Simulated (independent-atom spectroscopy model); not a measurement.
Electron backscattering and penetration of CsSb

Material: CsSb, density 4.581 g/cm³ (from a cell in the Crystallography Open Database). Simulated by single-scattering Monte Carlo in a thick homogeneous target (6000 tracks per energy, so values carry statistical noise): Dirac partial-wave elastic cross sections of free atoms and continuous slowing down by the Joy-Luo formula, without straggling or secondary electrons. Tracks are followed down to 3 % of the beam energy or 100 eV, whichever is larger.

Beam tilt 0° from the normal.

```
beam (keV)  backscatter coefficient  mean exit energy / beam energy  depth holding 99 % of tracks (nm)  median deposition depth (nm)  radius holding 90 % of exits (nm)
         2                     0.41                            0.73                                 72                            20                                 31
        15                     0.41                            0.74                               1300                           390                                710
        50                     0.42                            0.75                               9300                          2700                               5000
```

Run: 2.8 s of CPU time on 1 thread of Intel(R) Xeon(R) Processor @ 2.60GHz (shared host), peak memory 0.87 GiB.
